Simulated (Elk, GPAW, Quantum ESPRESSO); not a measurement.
RhIn: energy against volume and a worked fit

Symmetry: Pm-3m, No. 221, cubic system. The conventional cell has a = 3.196 Å, b = 3.196 Å, c = 3.196 Å, α = 90.00°, β = 90.00°, γ = 90.00°. Around In (site symmetry m-3m) lie 8 Rh at 2.77 Å. Around Rh (site symmetry m-3m) lie 8 In at 2.77 Å.

The cell was scaled at fixed shape and fractions and run with Quantum ESPRESSO, GBRV 1.5 LDA, cutoff 762 eV; LDA, k mesh 8 × 8 × 8 on the cell of 2 atoms, fermi-dirac occupations of 0.05 eV, no spin polarisation, no spin-orbit coupling. Energies are those that the program minimises, any entropy of the smearing included. For a metal such a mesh isn't converged to the digits shown.

| V (Å³/atom) | energy over the lowest row (meV/atom) |
| --- | --- |
| 15.3433 | 6.44 |
| 15.6697 | 0.00 |
| 15.9962 | 1.87 |
| 16.3226 | 11.08 |
| 16.6491 | ? |
| 16.9755 | 47.97 |
| 17.3020 | 74.17 |

Question: Fit the third-order Birch-Murnaghan form, give V0, B0 and B′, and predict the energy left open.

Answer: With y = (V0/V)^(2/3), E = E0 + (9 V0 B0/16) [(y - 1)³ B′ + (y - 1)² (6 - 4y)]. Least squares through the rows shown give V0 = 15.7536 Å³/atom, E0 = -0.28 meV, B0 = 190.7 GPa (1 eV/Å³ = 160.218 GPa) and B′ = 5.27, with a largest miss of 0.01 meV. At V = 16.6491 the form with these constants gives 26.71 meV; the run gave 26.72 meV an atom. Other set-ups at this level, from all their volumes (Å³/atom, GPa): Elk, all-electron APW+lo, large basis: V0 15.785, B0 189.1; GPAW, the program's PAW data sets (release 1.2.1) made for this functional: V0 15.846, B0 187.

Wall times with 2 atoms in the input: LDA equation of state in Quantum ESPRESSO, 2.7 min on 2 MPI ranks of Arm Neoverse N1. Each time covers all that its run computed. The hosts were shared with other jobs, which can slow a run. Quantum ESPRESSO was version 7.5.
